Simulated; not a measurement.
# Property card for WSeS

Level of theory: DFT PBEsol, scalar-relativistic, plane waves, PAW.

Settings: cutoff 420 eV, Γ-centred mesh 12×12×2 on the computed 6-atom cell, Gaussian smearing of 0.02 eV; no spin polarisation.

The structure is relaxed at this level of theory with its symmetry kept. Whether it is the stable form of this composition wasn't checked.

```cif
data_structure
_symmetry_space_group_name_H-M 'P3m1'
_symmetry_Int_Tables_number 156
_cell_length_a 3.2057
_cell_length_b 3.2057
_cell_length_c 22.5446
_cell_angle_alpha 90.000
_cell_angle_beta 90.000
_cell_angle_gamma 120.000
_cell_volume 200.65
loop_
_atom_site_label
_atom_site_type_symbol
_atom_site_symmetry_multiplicity
_atom_site_Wyckoff_symbol
_atom_site_fract_x
_atom_site_fract_y
_atom_site_fract_z
_atom_site_occupancy
W1 W 1 a 0.00000 0.00000 0.15752 1
W2 W 1 b 0.33333 0.66667 0.44435 1
Se1 Se 1 a 0.00000 0.00000 0.51965 1
Se2 Se 1 a 0.00000 0.00000 0.36897 1
S1 S 1 b 0.33333 0.66667 0.08899 1
S2 S 1 b 0.33333 0.66667 0.22614 1
```

Q: Formation energy from the elements' standard states (uncorrected)?

A: -0.735 eV/atom.

Q: Kohn–Sham band gap?

A: 0.98 eV, direct at K.

Q: Löwdin character of the top 1 eV of the valence band?

A: W 5d 56 %, Se 4p 35 %.

Q: Löwdin character of the lowest 1 eV of the conduction band?

A: W 5d 61 %, S 3p 23 %, Se 4p 8 %, unprojected 4 %.

Q: Electron masses at the edge by Cartesian direction of the standard setting (m_e; degenerate bands sorted by energy; no spin-orbit coupling)?

A: x: 0.28; y: 0.28; z: over 30.

Q: Hole masses at the edge by Cartesian direction of the standard setting (m_e; degenerate bands sorted by energy; no spin-orbit coupling)?

A: x: 0.48; y: 0.48; z: over 30.

Q: Bader charges (e)?

A: W (1 in the cell) 1.35, W (1 in the cell) 1.02, Se (1 in the cell) -0.51, Se (1 in the cell) -0.50, S (1 in the cell) -0.67, S (1 in the cell) -0.68.

Spin-orbit coupling is left out, which matters for the bands of heavy elements. Each cell of WSeS holds layers, and where no dispersion correction was added their binding is poorly described.

Run times: 11 of the runs behind this took 3.8 s to 2.7 min of wall time each (median 61 s), on 1 to 8 threads of Arm Neoverse V1 or Arm Neoverse V2 (where recorded). For example: PBEsol cell relaxation, 61 s on 4 threads; PBEsol fixed-volume relaxation (4 runs), 94 s to 1.9 min each on 2 threads; PBEsol single point, 2.7 min on 2 threads. Launch command of the longest: `dft run input.yaml --threads 2 --pin off --max-ram 5120MiB --backend cpu --events-out ev --progress --plain --runs-dir out`. The times give a sense of scale, and aren't a controlled comparison. Some hosts were shared, and the program was a development build.
